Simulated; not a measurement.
# Gradients around a point defect in TlCl with iodine replacing Cl

Defect: iodine replacing Cl, neutral cell, 32 atoms; a supercell of TlCl (CsCl type, Pm-3m) built from a computed structure from the Materials Project (it need not be an observed phase), with the ions relaxed around the defect (PBE).

```cif
data_Tl16ICl15
_symmetry_space_group_name_H-M 'Fm-3m'
_symmetry_Int_Tables_number 225
_cell_length_a 15.3499
_cell_length_b 15.3499
_cell_length_c 15.3499
_cell_angle_alpha 90.000
_cell_angle_beta 90.000
_cell_angle_gamma 90.000
loop_
_atom_site_label
_atom_site_type_symbol
_atom_site_symmetry_multiplicity
_atom_site_Wyckoff_symbol
_atom_site_fract_x
_atom_site_fract_y
_atom_site_fract_z
Tl1 Tl 32 f 0.3705 0.8705 0.8705
Tl6 Tl 32 f 0.6236 0.1236 0.3764
I I 4 b 0.5000 0.0000 0.0000
Cl18 Cl 24 d 0.5000 0.2500 0.2500
Cl21 Cl 8 c 0.7500 0.2500 0.2500
Cl24 Cl 24 e 0.7538 0.5000 0.5000
Cl28 Cl 4 a 0.0000 0.5000 0.5000
```

One atom of each set is listed; the run and its k-mesh use a cell of 32 atoms with edges of 10.85, 10.85, 10.85 Å.

All values are calculated (DFT, PBE, plane waves and PAW, scalar-relativistic, 420 eV cutoff, Γ-centred 2×2×2 k-points, Fermi–Dirac smearing 0.01 eV), not measured.

Conventions: |V_zz| ≥ |V_yy| ≥ |V_xx|, η = (V_xx − V_yy)/V_zz, C_Q = eQV_zz/h.

Moments used: Q(127I) = -688.2 mb; Q(35Cl) = -81.12 mb. A dash for C_Q marks nuclei without such a moment.

Q: What gradients do the nuclei at and around the defect feel?

A: The run is not spin-polarised.

```tsv
site	atoms alike	distance (Å)	V_zz (10²¹ V/m²)	η	C_Q (MHz)
I	1	0.00	0.00	–	0
Tl1	8	3.44	-5.81	0.00	–
Cl24	6	3.90	-0.34	0.00	0.672
Cl18	6	5.43	0.35	0.59	-0.694
Tl6	8	6.37	0.87	0.00	–
Cl21	2	6.65	0.00	–	0
Cl28	1	7.67	0.00	–	0
```

In the pure host every site is cubic and has no gradient, so all of these come from the defect and its images.

The impurity has 8 Tl at 3.44 Å.

The defect repeats with the cell of 32 atoms, so it feels its images. Cl18, Tl6, Cl21 and Cl28 lie about as near to a second image as to the first, so V_zz and η there (zeros too) aren't those beside a lone defect. The relaxation keeps the site symmetry m-3m of the start, so the impurity can't leave its site; a start off the site could end lower. Spin–orbit coupling is left out, which by the program's warning shifts gradients at and beside Tl by some per cent, and by up to a factor of two.

Time and hardware: the run behind this (32 atoms in its input) took 2.7 min of wall time on one thread of Arm Neoverse V2. Launch command: `dft run input.yaml --threads 1 --pin off --max-ram 3072MiB --backend cpu --events-out ev --progress --plain --runs-dir out`. The machine was shared with other jobs. The program was a development build.
